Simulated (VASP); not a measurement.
A run of VASP 6.6.1 is set up as follows.

INCAR

```
PREC     = Accurate       # precision mode
ENCUT    = 520            # plane-wave cutoff, eV
EDIFF    = 1E-6           # SCF threshold, eV
ISMEAR   = 0              # smearing method
SIGMA    = 0.1            # smearing width, eV
LREAL    = F              # projectors in reciprocal space
LASPH    = T              # aspherical terms in the spheres
NELM     = 100            # most SCF steps
ALGO     = Normal         # electronic algorithm
ISIF     = 2              # what is computed and relaxed
LWAVE    = F              # write WAVECAR
LCHARG   = T              # write CHGCAR
GGA      = PE             # functional
LELF     = T              # ELF
LVHAR    = T            
NBANDS   = 11             # bands
```

Contents of KPOINTS:

```
Automatic mesh
0
Gamma
  8 8 8
```

File POSCAR:

```
HF
1.0
    0.0000000000      2.1520076165      2.1520076165
    2.1520076165      0.0000000000      2.1520076165
    2.1520076165      2.1520076165      0.0000000000
H F
1 1
Direct
    0.0000000000      0.0000000000      0.0000000000
    0.5000000000      0.5000000000      0.5000000000
```

Potentials or basis: VASP PAW PBE potentials, release 64 (H, F).

The run is started by

```sh
$ cat potpaw_PBE.64/H/POTCAR potpaw_PBE.64/F/POTCAR > POTCAR
$ mpirun -np 1 vasp_std > vasp.out
```

(1) Estimate the band gap on the k mesh.

(2) Estimate the pressure.

Answers

(1) 0.62 eV, direct.

(2) -22.9 GPa.

Caveat: so large a pressure means that the cell lies far from this level's equilibrium, or that cutoff or potentials fall short.

Run time: the PBE single point behind this (2 atoms in its input) took 2.3 s of wall time on one MPI rank of Intel Xeon 6975P-C (Granite Rapids). The host was shared, so the time is rough.
